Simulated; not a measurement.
# Ti: relaxing cell and atoms and elastic constants

The task, for Ti: 2 runs in a chain (relaxing cell and atoms and elastic constants).

Computed with an electronic-structure code (DFT PBE, scalar-relativistic, plane waves, PAW, unless a step's input says otherwise).

**The experiment to reproduce.**

A printed reference work, data compilation, original work of 1981 reports, for a bulk crystal of Ti: debye temperature 426.2 ± 0.6 K.

From “Impact of oxygen ordering on titanium lattice parameters”, 2024, arxiv:2402.07147, for a bulk crystal of Ti at 298 K: lattice constant a 2.9536 ± 0.0001 Å; lattice constant c 4.685 ± 0.0001 Å.

How close the calculation comes is told below.

## 1. Starting point

The structure is hexagonal, space group P6_3/mmc (No. 194). The conventional cell has a = 2.950 Å, b = 2.950 Å, c = 4.680 Å, α = 90.00°, β = 90.00°, γ = 120.00°. Around Ti (site symmetry -6m2) lie 12 Ti at 2.89 to 2.95 Å.

As a file:

```
Ti
1.0
     2.95000    0.00000    0.00000
    -1.47500    2.55477    0.00000
     0.00000    0.00000    4.68000
Ti
2
Cartesian
  0.0000 1.7032 1.1700
  1.4750 0.8516 3.5100
```

## 2. Relaxing cell and atoms: Ti, no spin

Contents of input.yaml:

```yaml
crystal:
  lattice:
    - [2.95, 0.0, 0.0]
    - [-1.475, 2.55477494, 0.0]
    - [0.0, 0.0, 4.68]
  atoms:
    - { symbol: Ti, position: [0.3333333333, 0.6666666667, 0.25] }
    - { symbol: Ti, position: [0.6666666667, 0.3333333333, 0.75] }
scf:
  occupations: { method: gaussian, width: 0.1 }
output:
  forces: true
  stress: true
  eigenvalues: true
  write_density: true
  write_potential: true
  elf: true
  volumetric_format: npy
kpoints:
  mp_grid: { grid: [33, 33, 18] }
hamiltonian:
  xc: pbe
relax:
  f_tol: 0.003
  max_steps: 60
  cell: { stress_tol: 0.02 }
```

Command:

```
$ dft run input.yaml --threads 8 --pin off --max-ram 24576MiB --backend cpu --events-out ev --progress --plain --runs-dir out
```

The program printed:

```text
Warning: RAYON_NUM_THREADS=8 ignored (pool sized by the plan → 8); use --threads N
Engine: dft, x86_64-unknown-linux-gnu
Pseudopotentials: kind: paw
Pseudopotential: Ti, paw, valence charge 12, recommended cutoff 420 eV (normal), Ti.paw
Functional definition: PBE
  parameter kappa = 0.804
  parameter beta = 0.06672455060314922
  exchange = pbe_x(kappa = kappa, mu = beta*pi^2/3)
  correlation = pbe_c(beta = beta)
Crystal: 2 atoms, lattice volume = 35.271 Å³
Basis set: ecut = 420 eV, 687 PW (Γ), exchange–correlation on 40×40×64 points (8 copies of the dense FFT grid, shifted against one another)
Bands: 16, of which v1, the nominal top of the filled ones, is band 12 counted from 1 (11 counted from 0)
Symmetry: 24 space group operations
Space group: P63/mmc (ITA 194), of the structure as read, at distance tolerance 3.3e-5 Å
k-points: 1080 of 19602
Non-local potential: Ti, projectors of the file, l = 0: 3, l = 1: 2, l = 2: 3, l = 3: 1
PAW form: soft (Blöchl's): semilocal exchange-correlation on the pseudo side does not see the compensation charge
PAW one-centre angular grid: Ti, 590 points (default); XC on 64 Gauss nodes
Initial density: superposition of atomic densities (neutral atoms: chi_scale 0, normalization atom), corrected by the library's trained network
Initial wavefunctions: pseudopotential atomic-orbital guess
Functional: x = pbe(κ = 0.804, μ = 0.2195149727645171), c = pbe(β = 0.06672455060314922)
SCF iter   1: F=—  HF=-4999.337185 eV  |F-HF|=—  |Δ(HF+E_count)|=         —  Δρ=4.95e-3  dr2=4.14e-3  ethr=1.77e-3  ⟨swp⟩=3.6  Hψ=69659  notcnv=0
preconditioner: auto → none  [metal: Δε(μ)=0.003 eV  Ē_g=2.797 eV  σ=0.100 eV  W_gap=0.02  n_scr=8 (ndim 8)  ℏωp=17.7 eV  f_vac=0.000  D(μ)=1.94/eV (n_scr^D=22)  sad-step TF]
SCF iter   2: F=—  HF=-4999.336269 eV  |F-HF|=—  |Δ(HF+E_count)|=   9.16e-4  Δρ=2.48e-3  dr2=1.11e-3  ethr=1.72e-5  ⟨swp⟩=1.0  Hψ=25929  notcnv=0
SCF iter   3: F=—  HF=-4999.336413 eV  |F-HF|=—  |Δ(HF+E_count)|=   1.43e-4  Δρ=3.17e-4  dr2=1.43e-5  ethr=4.65e-6  ⟨swp⟩=2.4  Hψ=25130  notcnv=0
SCF iter   4: F=—  HF=-4999.336444 eV  |F-HF|=—  |Δ(HF+E_count)|=   3.16e-5  Δρ=8.67e-5  dr2=2.26e-6  ethr=5.96e-8  ⟨swp⟩=2.3  Hψ=29573  notcnv=0
iter 5 did not close the SCF: its close was put off for the readings that it lacked (scf_convergence_deferred on its scf_iter line)
SCF iter   5: F=-4999.336443 eV  HF=-4999.336443 eV  |F-HF|=1.09e-10  |Δ(HF+E_count)|=   6.91e-7  Δρ=1.02e-5  dr2=2.31e-8  ethr=9.43e-9  ⟨swp⟩=2.8  Hψ=30918  notcnv=0
SCF iter   6: F=-4999.336443 eV  HF=-4999.336443 eV  |F-HF|=1.09e-11  |Δ(HF+E_count)|=   5.63e-9  Δρ=6.99e-7  dr2=8.52e-11  ethr=9.63e-11  ⟨swp⟩=4.2  Hψ=83658  notcnv=0
SCF 1 converged in 6 iterations: F = -4999.336443 eV  dr2 = 8.52e-11
relax step   1: F+E_penalty+E_count = -4999.33644348 eV  Δ(F+E_penalty+E_count) = +0.000e0 eV  max|allowed force component| = 3.146e-16 eV/Å  Δτ_max = 0.0000 Å  P = -1.524 GPa  Ω = 35.271 Å³  (6 SCF iters, dr2 threshold 1.00e-7 eV, accepted)
Crystal: 2 atoms, lattice volume = 34.185 Å³
Initial density: handed on by an earlier stage of this run
Initial wavefunctions: those handed on with the density
iter 1 solved again at ethr=1.97e-6 eV; its pass at ethr=3.10e-3 eV (dr2=4.72e-4 eV) is discarded
SCF iter   1: F=—  HF=-4999.335323 eV  |F-HF|=—  |Δ(HF+E_count)|=         —  Δρ=1.16e-3  dr2=4.76e-4  ethr=1.97e-6  ⟨swp⟩=2.0  Hψ=116691  notcnv=0
preconditioner: auto → none  [metal: Δε(μ)=0.000 eV  Ē_g=2.871 eV  σ=0.100 eV  W_gap=0.00  n_scr=8 (ndim 8)  ℏωp=18.0 eV  f_vac=0.000  D(μ)=1.91/eV (n_scr^D=22)]
SCF iter   2: F=—  HF=-4999.335246 eV  |F-HF|=—  |Δ(HF+E_count)|=   7.63e-5  Δρ=4.04e-4  dr2=2.57e-5  ethr=1.97e-6  ⟨swp⟩=2.7  Hψ=28001  notcnv=0
SCF iter   3: F=—  HF=-4999.335261 eV  |F-HF|=—  |Δ(HF+E_count)|=   1.42e-5  Δρ=1.38e-4  dr2=2.95e-6  ethr=1.07e-7  ⟨swp⟩=2.0  Hψ=19941  notcnv=0
iter 4 did not close the SCF: its close was put off for the readings that it lacked (scf_convergence_deferred on its scf_iter line)
SCF iter   4: F=-4999.335265 eV  HF=-4999.335265 eV  |F-HF|=8.95e-9  |Δ(HF+E_count)|=   4.53e-6  Δρ=1.30e-5  dr2=4.66e-8  ethr=1.23e-8  ⟨swp⟩=2.0  Hψ=21185  notcnv=0
iter 5 did not close the SCF: its close was put off for the readings that it lacked (scf_convergence_deferred on its scf_iter line)
SCF iter   5: F=-4999.335265 eV  HF=-4999.335265 eV  |F-HF|=4.41e-10  |Δ(HF+E_count)|=   1.44e-9  Δρ=1.85e-6  dr2=6.47e-10  ethr=1.94e-10  ⟨swp⟩=2.0  Hψ=21647  notcnv=0
SCF iter   6: F=-4999.335265 eV  HF=-4999.335265 eV  |F-HF|=1.82e-12  |Δ(HF+E_count)|=  2.36e-10  Δρ=2.37e-7  dr2=4.62e-12  ethr=2.69e-12  ⟨swp⟩=3.3  Hψ=78778  notcnv=0
SCF 2 converged in 6 iterations: F = -4999.335265 eV  dr2 = 4.62e-12
relax step   2: F+E_penalty+E_count = -4999.33526510 eV  Δ(F+E_penalty+E_count) = +1.178e-3 eV  max|allowed force component| = 1.850e-17 eV/Å  Δτ_max = 0.0000 Å  P = +1.994 GPa  Ω = 34.185 Å³  energy of the carried Pulay correction = +9.620e-5 eV  (6 SCF iters, dr2 threshold 2.00e-7 eV, rejected (line search))
Crystal: 2 atoms, lattice volume = 34.810 Å³
iter 1 solved again at ethr=6.00e-7 eV; its pass at ethr=3.10e-3 eV (dr2=1.44e-4 eV) is discarded
SCF iter   1: F=—  HF=-4999.338884 eV  |F-HF|=—  |Δ(HF+E_count)|=         —  Δρ=6.66e-4  dr2=1.60e-4  ethr=6.00e-7  ⟨swp⟩=2.0  Hψ=116186  notcnv=0
preconditioner: auto → none  [metal: Δε(μ)=0.002 eV  Ē_g=2.817 eV  σ=0.100 eV  W_gap=0.01  n_scr=8 (ndim 8)  ℏωp=17.8 eV  f_vac=0.000  D(μ)=1.96/eV (n_scr^D=22)]
SCF iter   2: F=—  HF=-4999.338860 eV  |F-HF|=—  |Δ(HF+E_count)|=   2.32e-5  Δρ=2.36e-4  dr2=8.85e-6  ethr=6.00e-7  ⟨swp⟩=2.9  Hψ=30056  notcnv=0
SCF iter   3: F=—  HF=-4999.338875 eV  |F-HF|=—  |Δ(HF+E_count)|=   1.48e-5  Δρ=8.05e-5  dr2=1.02e-6  ethr=3.69e-8  ⟨swp⟩=2.1  Hψ=20039  notcnv=0
SCF iter   4: F=—  HF=-4999.338877 eV  |F-HF|=—  |Δ(HF+E_count)|=   1.64e-6  Δρ=7.95e-6  dr2=1.73e-8  ethr=4.27e-9  ⟨swp⟩=2.0  Hψ=21157  notcnv=0
SCF iter   5: F=—  HF=-4999.338877 eV  |F-HF|=—  |Δ(HF+E_count)|=  3.93e-10  Δρ=1.34e-6  dr2=3.53e-10  ethr=7.22e-11  ⟨swp⟩=2.1  Hψ=22336  notcnv=0
SCF iter   6: F=-4999.338877 eV  HF=-4999.338877 eV  |F-HF|=0.00e0  |Δ(HF+E_count)|=  1.35e-10  Δρ=1.58e-7  dr2=2.09e-12  ethr=1.00e-12  ⟨swp⟩=3.3  Hψ=77880  notcnv=0
SCF 3 converged in 6 iterations: F = -4999.338877 eV  dr2 = 2.09e-12
relax step   3: F+E_penalty+E_count = -4999.33887682 eV  Δ(F+E_penalty+E_count) = -2.433e-3 eV  max|allowed force component| = 1.573e-16 eV/Å  Δτ_max = 0.0000 Å  P = -0.089 GPa  Ω = 34.810 Å³  energy of the carried Pulay correction = +4.064e-5 eV  (6 SCF iters, accepted)
Crystal: 2 atoms, lattice volume = 34.780 Å³
iter 1 solved again at ethr=1.26e-9 eV; its pass at ethr=3.10e-3 eV (dr2=3.01e-7 eV) is discarded
SCF iter   1: F=—  HF=-4999.338887 eV  |F-HF|=—  |Δ(HF+E_count)|=         —  Δρ=3.79e-5  dr2=4.20e-7  ethr=1.26e-9  ⟨swp⟩=2.2  Hψ=115221  notcnv=0
preconditioner: auto → none  [metal: Δε(μ)=0.003 eV  Ē_g=2.823 eV  σ=0.100 eV  W_gap=0.02  n_scr=8 (ndim 8)  ℏωp=17.8 eV  f_vac=0.000  D(μ)=1.95/eV (n_scr^D=22)]
iter 2 did not close the SCF: its close was put off for the readings that it lacked (scf_convergence_deferred on its scf_iter line)
SCF iter   2: F=-4999.338894 eV  HF=-4999.338894 eV  |F-HF|=1.70e-8  |Δ(HF+E_count)|=   6.87e-6  Δρ=1.55e-5  dr2=3.18e-8  ethr=1.26e-9  ⟨swp⟩=2.9  Hψ=31656  notcnv=0
iter 3 did not close the SCF: its close was put off for the readings that it lacked (scf_convergence_deferred on its scf_iter line)
SCF iter   3: F=-4999.338894 eV  HF=-4999.338894 eV  |F-HF|=2.46e-9  |Δ(HF+E_count)|=   1.70e-8  Δρ=4.40e-6  dr2=2.58e-9  ethr=1.33e-10  ⟨swp⟩=2.5  Hψ=21975  notcnv=0
iter 4 did not close the SCF: its close was put off for the readings that it lacked (scf_convergence_deferred on its scf_iter line)
SCF iter   4: F=-4999.338894 eV  HF=-4999.338894 eV  |F-HF|=1.46e-11  |Δ(HF+E_count)|=   2.97e-9  Δρ=4.68e-7  dr2=4.89e-11  ethr=1.08e-11  ⟨swp⟩=2.0  Hψ=21307  notcnv=0
iter 5 did not close the SCF: its close was put off for the readings that it lacked (scf_convergence_deferred on its scf_iter line)
SCF iter   5: F=-4999.338894 eV  HF=-4999.338894 eV  |F-HF|=9.09e-13  |Δ(HF+E_count)|=  2.18e-11  Δρ=2.31e-8  dr2=1.11e-13  ethr=1.00e-12  ⟨swp⟩=1.0  Hψ=17288  notcnv=0
SCF iter   6: F=-4999.338894 eV  HF=-4999.338894 eV  |F-HF|=0.00e0  |Δ(HF+E_count)|=  1.82e-12  Δρ=6.92e-9  dr2=9.16e-15  ethr=1.00e-12  ⟨swp⟩=3.0  Hψ=57711  notcnv=0
SCF 4 converged in 6 iterations: F = -4999.338894 eV  dr2 = 9.16e-15
relax step   4: F+E_penalty+E_count = -4999.33889418 eV  Δ(F+E_penalty+E_count) = -1.737e-5 eV  max|allowed force component| = 1.943e-16 eV/Å  Δτ_max = 0.0000 Å  P = +0.005 GPa  Ω = 34.780 Å³  energy of the carried Pulay correction = +4.329e-5 eV  (6 SCF iters, accepted)
Crystal: 2 atoms, lattice volume = 34.782 Å³
iter 1 solved again at ethr=5.30e-11 eV; its pass at ethr=3.10e-3 eV (dr2=1.27e-8 eV) is discarded
SCF iter   1: F=—  HF=-4999.338889 eV  |F-HF|=—  |Δ(HF+E_count)|=         —  Δρ=1.23e-5  dr2=1.93e-8  ethr=5.30e-11  ⟨swp⟩=3.7  Hψ=127437  notcnv=0
preconditioner: auto → none  [metal: Δε(μ)=0.003 eV  Ē_g=2.823 eV  σ=0.100 eV  W_gap=0.01  n_scr=8 (ndim 8)  ℏωp=17.8 eV  f_vac=0.000  D(μ)=1.95/eV (n_scr^D=22)]
SCF iter   2: F=—  HF=-4999.338895 eV  |F-HF|=—  |Δ(HF+E_count)|=   6.43e-6  Δρ=6.40e-6  dr2=3.25e-9  ethr=5.30e-11  ⟨swp⟩=2.1  Hψ=27908  notcnv=0
iter 3 did not close the SCF: its close was put off for the readings that it lacked (scf_convergence_deferred on its scf_iter line)
SCF iter   3: F=-4999.338895 eV  HF=-4999.338895 eV  |F-HF|=4.18e-11  |Δ(HF+E_count)|=   1.83e-9  Δρ=1.15e-6  dr2=1.94e-10  ethr=1.35e-11  ⟨swp⟩=2.2  Hψ=21271  notcnv=0
iter 4 did not close the SCF: its close was put off for the readings that it lacked (scf_convergence_deferred on its scf_iter line)
SCF iter   4: F=-4999.338895 eV  HF=-4999.338895 eV  |F-HF|=9.09e-13  |Δ(HF+E_count)|=  2.91e-11  Δρ=2.09e-7  dr2=5.38e-12  ethr=1.00e-12  ⟨swp⟩=2.9  Hψ=30477  notcnv=0
iter 5 did not close the SCF: its close was put off for the readings that it lacked (scf_convergence_deferred on its scf_iter line)
SCF iter   5: F=-4999.338895 eV  HF=-4999.338895 eV  |F-HF|=9.09e-13  |Δ(HF+E_count)|=  1.82e-12  Δρ=5.42e-8  dr2=4.95e-13  ethr=1.00e-12  ⟨swp⟩=1.0  Hψ=17280  notcnv=0
iter 6 did not close the SCF: its close was put off for the readings that it lacked (scf_convergence_deferred on its scf_iter line)
SCF iter   6: F=-4999.338895 eV  HF=-4999.338895 eV  |F-HF|=9.09e-13  |Δ(HF+E_count)|=    0.00e0  Δρ=6.09e-9  dr2=6.66e-15  ethr=1.00e-12  ⟨swp⟩=1.0  Hψ=17280  notcnv=0
SCF iter   7: F=-4999.338895 eV  HF=-4999.338895 eV  |F-HF|=9.09e-13  |Δ(HF+E_count)|=    0.00e0  Δρ=5.29e-10  dr2=2.87e-17  ethr=1.00e-12  ⟨swp⟩=2.0  Hψ=50478  notcnv=0
SCF 5 converged in 7 iterations: F = -4999.338895 eV  dr2 = 2.87e-17
relax step   5: F+E_penalty+E_count = -4999.33889518 eV  Δ(F+E_penalty+E_count) = -9.945e-7 eV  max|allowed force component| = 2.868e-16 eV/Å  Δτ_max = 0.0000 Å  P = +0.000 GPa  Ω = 34.782 Å³  energy of the carried Pulay correction = +4.319e-5 eV  (7 SCF iters, accepted)
Initial wavefunctions: pseudopotential atomic-orbital guess (no wavefunctions were taken with the density)
iter 1 solved again at ethr=6.51e-10 eV; its pass at ethr=3.10e-3 eV (dr2=1.56e-7 eV) is discarded
SCF iter   1: F=—  HF=-4999.338843 eV  |F-HF|=—  |Δ(HF+E_count)|=         —  Δρ=1.35e-5  dr2=8.33e-9  ethr=6.51e-10  ⟨swp⟩=3.0  Hψ=121078  notcnv=0
SCF iter   2: F=—  HF=-4999.338849 eV  |F-HF|=—  |Δ(HF+E_count)|=   6.43e-6  Δρ=6.64e-6  dr2=2.22e-9  ethr=3.47e-11  ⟨swp⟩=2.1  Hψ=29550  notcnv=0
SCF iter   3: F=—  HF=-4999.338849 eV  |F-HF|=—  |Δ(HF+E_count)|=   2.49e-9  Δρ=1.32e-6  dr2=3.46e-10  ethr=9.23e-12  ⟨swp⟩=2.9  Hψ=29301  notcnv=0
SCF iter   4: F=—  HF=-4999.338849 eV  |F-HF|=—  |Δ(HF+E_count)|=  5.46e-12  Δρ=3.94e-7  dr2=2.20e-11  ethr=1.44e-12  ⟨swp⟩=3.0  Hψ=30799  notcnv=0
iter 5 did not close the SCF: its close was put off for the readings that it lacked (scf_convergence_deferred on its scf_iter line)
SCF iter   5: F=-4999.338849 eV  HF=-4999.338849 eV  |F-HF|=1.82e-12  |Δ(HF+E_count)|=  1.09e-11  Δρ=1.12e-7  dr2=1.57e-12  ethr=1.00e-12  ⟨swp⟩=1.0  Hψ=17280  notcnv=0
SCF iter   6: F=-4999.338849 eV  HF=-4999.338849 eV  |F-HF|=1.82e-12  |Δ(HF+E_count)|=  2.73e-12  Δρ=2.41e-8  dr2=6.84e-14  ethr=1.00e-12  ⟨swp⟩=3.0  Hψ=62563  notcnv=0
SCF 6 converged in 6 iterations: F = -4999.338849 eV  dr2 = 6.84e-14
relax step   6: F+E_penalty+E_count = -4999.33884943 eV  Δ(F+E_penalty+E_count) = +4.574e-5 eV  max|allowed force component| = 2.776e-16 eV/Å  Δτ_max = 0.0000 Å  P = +0.003 GPa  Ω = 34.782 Å³  stress off target by 3.39e-3 GPa  SCF on the basis re-selected at this cell (its energy is not comparable with the rows above)  (6 SCF iters)
basis re-selected at this cell: Δ(F+E_penalty+E_count) = +4.574e-5 eV, ΔP = +0.003 GPa vs the last step (what re-selecting the basis moved, of the pressure what is left beyond the Pulay correction that the steps carried, after the strain that the cell walked since its last selection, with what the two solves' SCF thresholds leave and, on support functions, any second-order correction that the steps lacked; it is no measure of the basis error at this ecutwfc). This SCF's stress stands 3.39e-3 GPa from its target on what of the cell is left free (relax.cell.stress_tol is 2.00e-2 GPa) and its largest allowed force component is 2.78e-16 eV/Å (relax.f_tol is 3.00e-3 eV/Å): within both
SCF converged after 6 iterations
Free energy (F): -4999.338849 eV
Harris-Foulkes:  -4999.338849 eV  (|F-HF|=1.82e-12)
Internal energy: -4999.329088 eV  (E = F + TS)
E sigma→0 (E₀):  -4999.333969 eV
Entropy (-TS):   -0.009761 eV (-4.881 meV/atom)
Fermi energy:    13.370952 eV
--- Per-component energies (eV) ---
  E_band       = -315.460920
  E_kinetic    = 544.644415
  E_local      = -1627.031134  (includes V_loc(G=0)·N_el)
  E_nonlocal   = 16.049029
  E_hartree    = 668.192685
  E_xc         = -194.923569
  E_vxc        = -243.857622  (∫ρ·V_xc dr)
  E_paw        = -2095.095809  (= ΣΔE_a)
  E_vpaw       = -341.651216  (= ΣTr[D̂ρ^β])
  E_aug_tail   = 0.000231  (compensation charges beyond the density's cutoff)
  E_ewald      = -2311.164936
  E_smearing   = -0.009761  (= −TS)
  E_closure    = -0.000000  (closes the sum)
  Σ components = -4999.338849   (vs F -4999.338849, Δ=0.00e0)
--- Forces (eV/Å), atoms counted from 1 ---
  atom   1  Ti    -0.00000000    -0.00000000    -0.00000000
  atom   2  Ti    -0.00000000     0.00000000     0.00000000
  max |Σ_I F_I| component: 7.40e-17 eV/Å
--- Stress (GPa, compression-positive) ---
        0.003392      -0.000000       0.000000
        0.000000       0.003392      -0.000000
        0.000000      -0.000000       0.002163
  P = ⅓ Tr σ = 0.0030 GPa (0.030 kbar)
--- Band table (eV; the first three rows and the last of 1080) ---
  k-point 0: bands = ["-43.4567", "-43.3188", "-20.0625", "-19.4195", "-19.4195", "-19.3524", "-19.3181", "-19.3181", "7.1784", "10.6808", "14.1270", "14.1367", "14.1367", "14.2560", "14.6372", "14.6372"]
  k-point 1: bands = ["-43.4557", "-43.3199", "-20.0574", "-19.4188", "-19.4188", "-19.3580", "-19.3189", "-19.3189", "7.2046", "10.6685", "14.0788", "14.1219", "14.1219", "14.2413", "14.6223", "14.6223"]
  k-point 2: bands = ["-43.4526", "-43.3231", "-20.0419", "-19.4165", "-19.4165", "-19.3747", "-19.3212", "-19.3212", "7.2828", "10.6283", "13.9483", "14.0850", "14.0850", "14.1979", "14.5795", "14.5795"]
  k-point 1079: bands = ["-43.3074", "-43.3074", "-19.8747", "-19.8747", "-19.6885", "-19.6885", "-19.4465", "-19.4465", "12.1170", "12.1170", "12.2883", "12.2883", "13.1388", "13.1388", "15.0415", "15.0415"]
--- Relaxed structure (5 steps of the walk, 4 accepted, 1 SCFs on fresh bases) ---
  F+E_penalty+E_count = -4999.33884943 eV   max|allowed force component| = 2.776e-16 eV/Å   (the final SCF, on the basis selected at the relaxed cell)
  cell:  # Å, volume = 34.7820 Å³
    - [2.938793614951086, 5.181499228594133e-34, 0.0]
    - [-1.469396807475543, 2.545069927027144, 0.0]
    - [0.0, 0.0, 4.650348223426775]
  atoms:
    - { symbol: Ti, position: [0.33333333333333337, 0.6666666666666667, 0.25000000000000006] }
    - { symbol: Ti, position: [0.6666666666666667, 0.33333333333333337, 0.7500000000000001] }
```

Wall time 44 s (8 threads of Intel Xeon Platinum 8259CL at 2.50GHz (Skylake/Cascade Lake), shared host); peak memory 0.98 GiB.

Relaxation path:

```csv
step,energy from step 1 (eV/cell),largest force component (eV/Å),pressure (GPa),volume (Å³)
1,0.0000,0.0000,-1.52,35.27
2,0.0012,0.0000,1.99,34.18
3,-0.0024,0.0000,-0.09,34.81
4,-0.0025,0.0000,0.01,34.78
5,-0.0025,0.0000,0.00,34.78
6,-0.0024,0.0000,0.00,34.78
```

Step 1 is the start. Step 6 repeats the geometry before it on a plane-wave basis chosen anew for that cell, so its energy need not be comparable with the rows above. Step 2 was tried and not accepted.

|  | before | after | change |
| --- | --- | --- | --- |
| a (Å) | 2.950 | 2.939 | -0.4 % |
| b (Å) | 2.950 | 2.939 | -0.4 % |
| c (Å) | 4.680 | 4.650 | -0.6 % |
| volume (Å³/atom) | 17.64 | 17.39 | -1.4 % |
| shortest distance (Å) | 2.894 | 2.878 | -0.5 % |
| space group (0.01 Å) | P6_3/mmc | P6_3/mmc | same |

The run keeps the 24 symmetry operations of the start, so it could not have lowered the symmetry.

Density in a lattice plane of the grid's cell (edges 2.94 and 4.65 Å, at 0.333 of the third edge), which holds Ti.

Values in e/Å³, 12 rows by 8 columns:
```
0.20 0.18 0.18 0.23 0.54 1.18 1.00 0.37
0.30 0.19 0.20 0.52 3.16 6.97 6.07 1.78
0.39 0.20 0.22 0.90 5.61 9.93 9.16 3.44
0.30 0.19 0.20 0.52 3.16 6.97 6.07 1.78
0.20 0.18 0.18 0.23 0.54 1.18 1.00 0.37
0.18 0.18 0.18 0.18 0.21 0.25 0.24 0.20
0.20 0.22 0.21 0.20 0.20 0.21 0.21 0.20
0.30 0.44 0.39 0.26 0.22 0.22 0.22 0.22
0.39 0.72 0.61 0.33 0.24 0.23 0.23 0.25
0.30 0.44 0.39 0.26 0.22 0.22 0.22 0.22
0.20 0.22 0.21 0.20 0.20 0.21 0.21 0.20
0.18 0.18 0.18 0.18 0.21 0.25 0.24 0.20
```
Columns run along the first of these edges and rows up along the second, over one cell in 8 and 12 even steps from the bottom left corner. Atoms in the plane (fractional): Ti at (0.67, 0.75).

ELF in the same plane.

Ten even steps from ' ' (0.03) to '@' (0.72):
```
--++****++--::....::----::......
..--++++==::..::==**####**==::..
..::====--..::==##%%####%%##++::
....----::..--##%%**--::++##%%==
....::--....==####==    ::##%%++
....----::..--##%%**--::++##%%==
..::====--..::==##%%####%%##++::
..--++++==::..::==**####**==::..
--++****++--::....::----::......
====++++====----::::::::::::::--
--::::::::----==++++******++==--
............::==**%%%%@@%%##==::
..............--++%%@@@@%%**==::
..::----::....::++%%@@@@%%**--..
..--====--::..::++##@@@@%%**--..
..::----::....::++%%@@@@%%**--..
..............--++%%@@@@%%**==::
............::==**%%%%@@%%##==::
--::::::::----==++++******++==--
====++++====----::::::::::::::--
```
Columns run along the first of these edges and rows up along the second, over one cell in 16 and 20 even steps from the bottom left corner. Atoms in the plane (fractional): Ti at (0.67, 0.75).

Both are smooth fields of the valence electrons: close to the nuclei they are not physical.

Outside the cores ELF peaks at 0.77 between the atoms, 2.1 Å from Ti.

(Part 1 of 2 ends here.)
